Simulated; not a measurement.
# CoPdO2 (R-3m): notebook

One crystal, CoPdO2, is run at these levels: PBEsol; tasks: single point.

Everything below comes from runs of the program. Logs are shortened: lines on timing, memory, paths and dates and some standing lists are left out, and cuts for length are marked.

## Step 1: The structure

The structure is trigonal, space group R-3m (No. 166). The conventional cell has a = 2.863 Å, b = 2.863 Å, c = 17.873 Å, α = 90.00°, β = 90.00°, γ = 120.00°. Pd (site symmetry -3m) has 2 O at 2.01 Å as nearest neighbours. Around Co (site symmetry -3m) lie 6 O at 1.92 Å. Around O (site symmetry 3m) lie 3 Co at 1.92 Å and 1 Pd at 2.01 Å.

The cell is a database's computed one.

## Step 2: Single point, PBEsol

Contents of input.yaml:

```yaml
crystal:
  lattice:
    - [1.4316899074, 0.8265865534, 5.9577715763]
    - [-1.4316899074, 0.8265865534, 5.9577715763]
    - [0.0, -1.6531731068, 5.9577715763]
  atoms:
    - { symbol: Pd, position: [0.0, 0.0, 0.0] }
    - { symbol: Co, position: [0.5, 0.5, 0.5] }
    - { symbol: O, position: [0.112476, 0.112476, 0.112476] }
    - { symbol: O, position: [0.887524, 0.887524, 0.887524] }
hamiltonian:
  xc: pbesol
  pseudopotentials: { kind: paw }
kpoints:
  mp_grid: { grid: [11, 11, 11] }
scf:
  occupations: { method: fermi_dirac, width: 0.05 }
output:
  forces: true
  stress: true
  eigenvalues: true
```

Potentials or basis: built-in PAW.

Run with:

```sh
$ dft run input.yaml --threads 2 --pin off --max-ram 5632MiB --backend cpu --events-out ev --progress --plain --runs-dir out
```

The log of the run:

```text
Warning: RAYON_NUM_THREADS=2 ignored (pool sized by the plan → 2); use --threads N
basis.fft_grid_basis auto: the FFT boxes are laid along the combinations [[1, 0, -1], [0, 1, -1], [0, 0, 1]] of the cell's own vectors, 2.863, 2.863 and 6.183 Å long. The dense box has 20×20×45 points. Along the cell's own vectors, as sized, it would have 45×45×45, 5.06 times as many. Of the 12 symmetry operations that the crystal satisfies within crystal.symmetry.tolerance (time reversal apart; of a slab, those that keep its plane) the dense box along the cell's own vectors carries 12, and the one as laid loses 8 of those. basis.fft_grid_basis: typed keeps the cell's own vectors: state it where this run's energies or levels are differenced outside the engine with another run's, or held beside a run that keeps those vectors.
Engine: dft, x86_64-unknown-linux-gnu
Pseudopotentials: kind: paw
Pseudopotential: Pd, paw, valence charge 18, recommended cutoff 420 eV (normal), Pd.paw
Pseudopotential: Co, paw, valence charge 17, recommended cutoff 420 eV (normal), Co.paw
Pseudopotential: O, paw, valence charge 6, recommended cutoff 420 eV (normal), O.paw
Functional definition: PBEsol
  exchange = pbesol_x
  correlation = pbesol_c
Crystal: 4 atoms, lattice volume = 42.303 Å³
Basis set: ecut = 420 eV, 829 PW (Γ), FFT grids on a1−a3, a2−a3, a3, exchange–correlation on 40×40×90 points (8 copies of the dense FFT grid, shifted against one another)
Bands: 29, of which v1, the nominal top of the filled ones, is band 24 counted from 1 (23 counted from 0)
Symmetry: 12 space group operations
Space group: R-3m (ITA 166), of the structure as read, at distance tolerance 3.5e-5 Å
k-points: 146 of 1331
Non-local potential: Pd, projectors of the file, l = 0: 2, l = 1: 2, l = 2: 2, l = 3: 1
Non-local potential: Co, projectors of the file, l = 0: 3, l = 1: 2, l = 2: 3, l = 3: 1
Non-local potential: O, projectors of the file, l = 0: 2, l = 1: 2, l = 2: 1
PAW form: soft (Blöchl's): semilocal exchange-correlation on the pseudo side does not see the compensation charge
PAW frozen core: Pd, regenerated for the run's functional, and the local potential with it (the file was generated under x = pbe(κ = 0.804, μ = 0.2195149727645171), c = pbe(β = 0.06672455060314922))
PAW frozen core: Co, regenerated for the run's functional, and the local potential with it (the file was generated under x = pbe(κ = 0.804, μ = 0.2195149727645171), c = pbe(β = 0.06672455060314922))
PAW frozen core: O, regenerated for the run's functional, and the local potential with it (the file was generated under x = pbe(κ = 0.804, μ = 0.2195149727645171), c = pbe(β = 0.06672455060314922))
PAW one-centre angular grid: Pd, 590 points (default); XC on 64 Gauss nodes
PAW one-centre angular grid: Co, 590 points (default); XC on 64 Gauss nodes
PAW one-centre angular grid: O, 110 points (default); XC on 64 Gauss nodes
Initial density: superposition of atomic densities (neutral atoms: chi_scale 0, normalization atom), corrected by the library's trained network
Initial wavefunctions: pseudopotential atomic-orbital guess
Functional: x = pbesol(κ = 0.804, μ = 0.12345679012345678), c = pbesol(β = 0.046)
SCF iter   1: F=—  HF=-13119.829716 eV  |F-HF|=—  |Δ(HF+E_count)|=         —  Δρ=1.96e-2  dr2=1.38e-1  ethr=1.77e-3  ⟨swp⟩=6.2  Hψ=17021  notcnv=0
preconditioner: auto → none  [insulator: Δε(μ)=0.329 eV  Ē_g=10.299 eV  σ=0.050 eV  W_gap=0.92  n_scr=16 (ndim 8)  ℏωp=31.8 eV  f_vac=0.009  D(μ)=0.20/eV (n_scr^D=0)  ε∞_Penn≈10.5]
SCF iter   2: F=—  HF=-13119.799385 eV  |F-HF|=—  |Δ(HF+E_count)|=   3.03e-2  Δρ=6.43e-3  dr2=1.79e-2  ethr=2.94e-4  ⟨swp⟩=2.2  Hψ=7707  notcnv=0  defer=45
SCF iter   3: F=—  HF=-13119.797786 eV  |F-HF|=—  |Δ(HF+E_count)|=   1.60e-3  Δρ=2.49e-3  dr2=3.31e-3  ethr=3.81e-5  ⟨swp⟩=1.0  Hψ=4189  notcnv=0  defer=45
SCF iter   4: F=—  HF=-13119.797551 eV  |F-HF|=—  |Δ(HF+E_count)|=   2.35e-4  Δρ=3.91e-4  dr2=6.42e-5  ethr=7.03e-6  ⟨swp⟩=1.0  Hψ=4189  notcnv=0  defer=45
SCF iter   5: F=—  HF=-13119.797521 eV  |F-HF|=—  |Δ(HF+E_count)|=   2.91e-5  Δρ=1.79e-4  dr2=1.18e-5  ethr=1.37e-7  ⟨swp⟩=2.1  Hψ=6358  notcnv=0  defer=45
SCF iter   6: F=—  HF=-13119.797521 eV  |F-HF|=—  |Δ(HF+E_count)|=   3.85e-7  Δρ=2.65e-5  dr2=1.21e-7  ethr=2.51e-8  ⟨swp⟩=2.5  Hψ=6245  notcnv=0  defer=45
SCF iter   7: F=-13119.797521 eV  HF=-13119.797521 eV  |F-HF|=1.47e-9  |Δ(HF+E_count)|=   3.22e-9  Δρ=3.96e-6  dr2=3.38e-9  ethr=2.13e-10  ⟨swp⟩=5.5  Hψ=14988  notcnv=0
SCF 1 converged in 7 iterations: F = -13119.797521 eV  dr2 = 3.38e-9
SCF converged after 7 iterations
Free energy (F): -13119.797521 eV
Harris-Foulkes:  -13119.797521 eV  (|F-HF|=1.47e-9)
Internal energy: -13119.794792 eV  (E = F + TS)
E sigma→0 (E₀):  -13119.796156 eV
Entropy (-TS):   -0.002729 eV (-0.682 meV/atom)
Fermi energy:    13.987019 eV
--- Per-component energies (eV) ---
  E_band       = -519.848294
  E_kinetic    = 1308.730227
  E_local      = -6089.432102  (includes V_loc(G=0)·N_el)
  E_nonlocal   = 772.366284
  E_hartree    = 2483.792672
  E_xc         = -467.830086
  E_vxc        = -598.402034  (∫ρ·V_xc dr)
  E_paw        = -5468.357290  (= ΣΔE_a)
  E_vpaw       = -880.702438  (= ΣTr[D̂ρ^β])
  E_aug_tail   = 0.004938  (compensation charges beyond the density's cutoff)
  E_ewald      = -5659.630956
  E_core_change = 0.561519  (= ΣΔE_core)
  E_smearing   = -0.002729  (= −TS)
  E_closure    = -0.000000  (closes the sum)
  Σ components = -13119.797521   (vs F -13119.797521, Δ=0.00e0)
--- Forces (eV/Å), atoms counted from 1 ---
  atom   1  Pd    -0.00000000     0.00000000     0.00000000
  atom   2  Co    -0.00000000    -0.00000000     0.00000000
  atom   3  O      0.00000000     0.00000000     0.23798477
  atom   4  O      0.00000000    -0.00000000    -0.23798477
  max |Σ_I F_I| component: 9.25e-18 eV/Å
--- Stress (GPa, compression-positive) ---
       -9.933352       0.000000       0.000000
        0.000000      -9.933352      -0.000000
        0.000000      -0.000000     -11.936923
  P = ⅓ Tr σ = -10.6012 GPa (-106.012 kbar)
--- Band table (eV; the first three rows and the last of 146) ---
  k-point 0: bands = ["-81.0254", "-70.2257", "-44.4481", "-44.4481", "-44.3877", "-36.3551", "-35.6701", "-35.6701", "-6.6808", "-4.8026", "5.6350", "8.0813", "8.0813", "9.1397", "10.2227", "11.3135", "11.3135", "11.6483", "11.6483", "12.4791", "12.4791", "12.7046", "12.7046", "13.1877", "16.1160", "16.1160", "16.8838", "20.3101", "23.1367"]
  k-point 1: bands = ["-81.0249", "-70.2241", "-44.4534", "-44.4493", "-44.3869", "-36.3531", "-35.6862", "-35.6741", "-6.5871", "-4.7967", "5.7393", "7.8538", "8.1291", "9.2903", "10.4242", "10.8442", "11.0292", "11.5813", "11.8057", "12.3691", "12.4849", "12.7929", "12.9207", "13.2193", "15.9101", "16.0435", "17.0290", "20.7203", "23.3568"]
  k-point 2: bands = ["-81.0236", "-70.2197", "-44.4676", "-44.4527", "-44.3847", "-36.3479", "-35.7292", "-35.6848", "-6.3241", "-4.7847", "6.0228", "7.4351", "8.2587", "9.2900", "10.2100", "10.5270", "10.7357", "11.4937", "12.0659", "12.2049", "12.4732", "12.9124", "13.2912", "13.3245", "15.5076", "15.8733", "17.3174", "21.7018", "23.9555"]
  k-point 145: bands = ["-81.0249", "-70.2241", "-44.4534", "-44.4493", "-44.3869", "-36.3531", "-35.6862", "-35.6741", "-6.4312", "-5.0424", "6.9170", "7.6399", "8.2338", "8.8347", "9.5103", "10.2397", "10.5403", "11.5696", "11.7992", "12.5697", "12.6359", "13.2371", "13.4253", "13.7201", "15.5880", "15.7671", "18.1507", "19.6026", "23.5319"]
```

It took 3.8 s on 2 threads of Intel Xeon Platinum 8375C at 2.90GHz (Ice Lake), shared host; peak memory 0.49 GiB.

What came out:

- Free energy: -13119.7975 eV
- Pressure: -10.6 GPa
- Largest force: 0.238 eV/Å
- Band gap on the k mesh: none (metal or under the smearing width)

Forces on the atoms (eV/Å):
```
Pd   0.000  0.000  0.000
Co   0.000  0.000  0.000
O    0.000  0.000  0.238
O    0.000  0.000 -0.238
```

Levels at points of the mesh, in eV from the Fermi level:
```
           k point  band 21  band 22  band 23  band 24  band 25  band 26  band 27  band 28
(0.00, 0.00, 0.00)    -1.51    -1.28    -1.28    -0.80     2.13     2.13     2.90     6.32
```

Caveat: the pressure holds a Pulay correction of +0.7 GPa for the finite cutoff; an odd number of electrons without spin polarisation forces a metal; a magnetic or distorted state may lie lower; the run has no spin polarisation; semilocal functionals often make such compounds metallic where correlation or magnetic order opens a gap, which also shifts bond lengths; the PAW data sets come from PBE, with cores solved anew for the run's functional, which leaves a small shift of forces and pressure. Spin polarisation is off, so any magnetic state and its effect on volume and gap are missing.

## Step 3: Single point, PBEsol, collinear spin, ferromagnetic start

input.yaml, as its differences from that of step 2:

```diff
@@ -7,3 +7,3 @@
     - { symbol: Pd, position: [0.0, 0.0, 0.0] }
-    - { symbol: Co, position: [0.5, 0.5, 0.5] }
+    - { symbol: Co, position: [0.5, 0.5, 0.5], spin: 2.0 }
     - { symbol: O, position: [0.112476, 0.112476, 0.112476] }
@@ -13,2 +13,4 @@
   pseudopotentials: { kind: paw }
+magnetization:
+  spin_polarized: true
 kpoints:
@@ -21 +23,5 @@
   eigenvalues: true
+  write_density: true
+  write_potential: true
+  elf: true
+  volumetric_format: npy
```

Potentials or basis: built-in PAW.

Run with:

```sh
$ dft run input.yaml --threads 2 --pin off --max-ram 5632MiB --backend cpu --events-out ev --progress --plain --runs-dir out
```

The log of the run:

```text
Warning: RAYON_NUM_THREADS=2 ignored (pool sized by the plan → 2); use --threads N
basis.fft_grid_basis auto: the FFT boxes are laid along the combinations [[1, -1, 0], [0, 1, 0], [0, -1, 1]] of the cell's own vectors, 2.863, 6.183 and 2.863 Å long. The dense box has 20×45×20 points. Along the cell's own vectors, as sized, it would have 45×45×45, 5.06 times as many. Of the 12 symmetry operations that the crystal satisfies within crystal.symmetry.tolerance (time reversal apart; of a slab, those that keep its plane) the dense box along the cell's own vectors carries 12, and the one as laid loses 8 of those. basis.fft_grid_basis: typed keeps the cell's own vectors: state it where this run's energies or levels are differenced outside the engine with another run's, or held beside a run that keeps those vectors. Those combinations have planes normal to reciprocal vector 3, as the cell's own vectors have. Each planar average written beside output.write_density, output.write_potential has a row for each plane of the box: 20. The volumetric files lie along those combinations, not along the cell's own vectors: a cube or XSF file states them, and fields.json those of NumPy files.
[... 8 set-up lines as earlier in the session ...]
Crystal: 4 atoms, lattice volume = 42.303 Å³
Basis set: ecut = 420 eV, 829 PW (Γ), FFT grids on a1−a2, a2, −a2+a3, exchange–correlation on 40×90×40 points (8 copies of the dense FFT grid, shifted against one another)
Bands: 30, of which v1, the nominal top of the filled ones, is band 24 counted from 1 (23 counted from 0)
[... 2 set-up lines as earlier in the session ...]
Magnetic group: BNS 166.97 (UNI 1327), of the structure as read, at distance tolerance 3.5e-5 Å
k-points: 146 of 1331
[... 10 set-up lines as earlier in the session ...]
Initial density: superposition of atomic densities (chi_scale 0.1, normalization cell, long waves kept (reshape's long-wave potential 0.33 eV rms))
Starting moments: Σ|m| = 2 μB on 1 of 4 sites
[... 2 set-up lines as earlier in the session ...]
SCF iter   1: F=—  HF=-13118.566547 eV  |F-HF|=—  |Δ(HF+E_count)|=         —  Δρ=1.90e-1 (↑8.54e-2 ↓1.90e-1)  dr2=1.63e1  dr2_m=4.98e0  M=0.231 μB ∫|m|=0.453 μB  β_m=0.30  ethr=3.10e-3  ⟨swp⟩=5.4  Hψ=32402  notcnv=0
Mixer restart at iter 1: flushing history
[... 17 lines left out ...]
SCF iter  16: F=-13119.797521 eV  HF=-13119.797521 eV  |F-HF|=2.07e-10  |Δ(HF+E_count)|=  6.37e-10  Δρ=5.67e-7 (↑5.67e-7 ↓5.67e-7)  dr2=2.89e-10  dr2_m=6.43e-12  M=0.000 μB ∫|m|=0.000 μB  ethr=9.99e-12  ⟨swp⟩=10.0  Hψ=49757  notcnv=0
SCF 1 converged in 16 iterations: F = -13119.797521 eV  dr2 = 2.89e-10
WARN: the starting moments were not kept: the SCF closed with an absolute magnetisation of 3.0e-6 μB, where they sum to 2 μB in size (1 site). That is at most 0.1 of that sum. Measured as dr2_m measures the in/out step, that magnetisation stands 3.2e-12 eV from none, at or under the dr2_threshold of 1.0e-7 eV: it is no larger than a step whose dr2_m would equal this threshold. The system may hold no moment; this SCF shows only that its start led to no more than that. To try another start: raise the starting moments (crystal.atoms[].spin, magnetization.per_species, magnetization.initial_magnetization, or on a non-collinear deck that types none of these the spinor_matrix: blocks that start its atoms; where the total moment is fixed, keep their sum and leave initial_magnetization as it is; typed ones take the place of any that the run laid by itself, positive ones on a crystal's lanthanoids without a Hubbard term where scf.initial_density.shell_occupations: [] is typed) or, if the notice of its spin-set hold's release reads "site moments contracting" or "site moments show no strong build", lengthen the hold (scf.mixing.spin_hold: { on: { confirm: 4 } }). Each may lead to a state that holds a moment. A second SCF, from the converged charge density, with the starting moments and any scf.initial_density.shell_occupations laid on it anew, would have followed, and was not run: the deck does not ask for one (magnetization.retry_lost_moments is false, the default). To let it run, set magnetization.retry_lost_moments: true and run the deck again, where that key's refused combinations let it; where memory then withholds it, that run's warning says so.
SCF converged after 16 iterations
Magnetization: 0.0000 μB (23.5000 up, 23.5000 down)
Absolute magnetization: 0.0000 μB (∫|ρ↑−ρ↓|, with the PAW one-centre terms)
Spin contamination: 0.0000 ħ² per cell (⟨S²⟩ above its minimum at these occupations)
Per-site moments (μB) at R_I (Å): [(-8.938090342375778e-8, 0.8292565658221992), (4.444084340468523e-7, 0.7903550643110046), (-4.164755384681549e-7, 0.7903550643110046), (-4.1647553836486267e-7, 0.7903550643110047)]
Free energy (F): -13119.797521 eV
Harris-Foulkes:  -13119.797521 eV  (|F-HF|=2.07e-10)
Internal energy: -13119.794792 eV  (E = F + TS)
E sigma→0 (E₀):  -13119.796156 eV
Entropy (-TS):   -0.002729 eV (-0.682 meV/atom)
Fermi energy:    13.987012 eV
--- Per-component energies (eV) ---
  E_band       = -519.848311
  E_kinetic    = 1308.730030
  E_local      = -6089.433073  (includes V_loc(G=0)·N_el)
  E_nonlocal   = 772.366589
  E_hartree    = 2483.793697
  E_xc         = -467.830038
  E_vxc        = -598.401974  (∫ρ·V_xc dr)
  E_paw        = -5468.357499  (= ΣΔE_a)
  E_vpaw       = -880.702135  (= ΣTr[D̂ρ^β])
  E_aug_tail   = 0.004938  (compensation charges beyond the density's cutoff)
  E_ewald      = -5659.630956
  E_core_change = 0.561519  (= ΣΔE_core)
  E_smearing   = -0.002729  (= −TS)
  E_closure    = -0.000000  (closes the sum)
  Σ components = -13119.797521   (vs F -13119.797521, Δ=0.00e0)
--- Forces (eV/Å), atoms counted from 1 ---
  atom   1  Pd     0.00000000    -0.00000000     0.00000000
  atom   2  Co     0.00000000     0.00000000     0.00000000
  atom   3  O     -0.00000000     0.00000000     0.23798243
  atom   4  O      0.00000000    -0.00000000    -0.23798243
  max |Σ_I F_I| component: 5.55e-17 eV/Å
--- Stress (GPa, compression-positive) ---
       -9.933214       0.000000       0.000000
        0.000000      -9.933214      -0.000000
        0.000000      -0.000000     -11.936478
  P = ⅓ Tr σ = -10.6010 GPa (-106.010 kbar)
--- Band table (eV; the first three rows and the last of 292) ---
  k-point 0 ↑: bands = ["-81.0254", "-70.2257", "-44.4481", "-44.4481", "-44.3877", "-36.3551", "-35.6701", "-35.6701", "-6.6808", "-4.8026", "5.6350", "8.0813", "8.0813", "9.1397", "10.2227", "11.3136", "11.3136", "11.6483", "11.6483", "12.4791", "12.4791", "12.7046", "12.7046", "13.1877", "16.1160", "16.1160", "16.8838", "20.3101", "23.1367", "26.0642"]
  k-point 1 ↑: bands = ["-81.0249", "-70.2241", "-44.4534", "-44.4493", "-44.3869", "-36.3531", "-35.6862", "-35.6741", "-6.5871", "-4.7967", "5.7393", "7.8538", "8.1292", "9.2903", "10.4242", "10.8443", "11.0292", "11.5813", "11.8057", "12.3691", "12.4849", "12.7929", "12.9207", "13.2193", "15.9101", "16.0435", "17.0290", "20.7203", "23.3568", "26.4238"]
  k-point 2 ↑: bands = ["-81.0236", "-70.2197", "-44.4676", "-44.4527", "-44.3847", "-36.3479", "-35.7292", "-35.6848", "-6.3240", "-4.7846", "6.0228", "7.4351", "8.2587", "9.2900", "10.2100", "10.5270", "10.7357", "11.4937", "12.0659", "12.2049", "12.4732", "12.9124", "13.2912", "13.3245", "15.5076", "15.8733", "17.3174", "21.7018", "23.9555", "27.3468"]
  k-point 145 ↓: bands = ["-81.0249", "-70.2241", "-44.4534", "-44.4493", "-44.3869", "-36.3531", "-35.6862", "-35.6741", "-6.4311", "-5.0424", "6.9170", "7.6399", "8.2338", "8.8347", "9.5103", "10.2397", "10.5403", "11.5696", "11.7991", "12.5697", "12.6359", "13.2371", "13.4253", "13.7201", "15.5880", "15.7672", "18.1507", "19.6026", "23.5319", "26.2056"]
```

It took 18 s on 2 threads of Intel Xeon Platinum 8375C at 2.90GHz (Ice Lake), shared host; peak memory 0.61 GiB.

What came out:

```
Free energy            : -13119.7975 eV
Pressure               : -10.6 GPa
Largest force          : 0.238 eV/Å
Band gap on the k mesh : none (metal or under the smearing width)
Net moment             : 0.00 μB per cell
Absolute moment        : 0.00 μB per cell
```

Forces in eV/Å, atoms in the order of the input:
```
Pd   0.000  0.000  0.000
Co   0.000  0.000  0.000
O    0.000  0.000  0.238
O    0.000  0.000 -0.238
```

Caveat: the starting moments collapsed, and a magnetic state may lie lower; the pressure holds a Pulay correction of +0.7 GPa for the finite cutoff; semilocal functionals often make such compounds metallic where correlation or magnetic order opens a gap, which also shifts bond lengths; the PAW data sets come from PBE, with cores solved anew for the run's functional, which leaves a small shift of forces and pressure; the starting moments weren't kept. With open d or f shells a metallic result of PBEsol can be an artefact of self-interaction; +U or a hybrid may open a gap.

(Continued in part 2 of 2.)
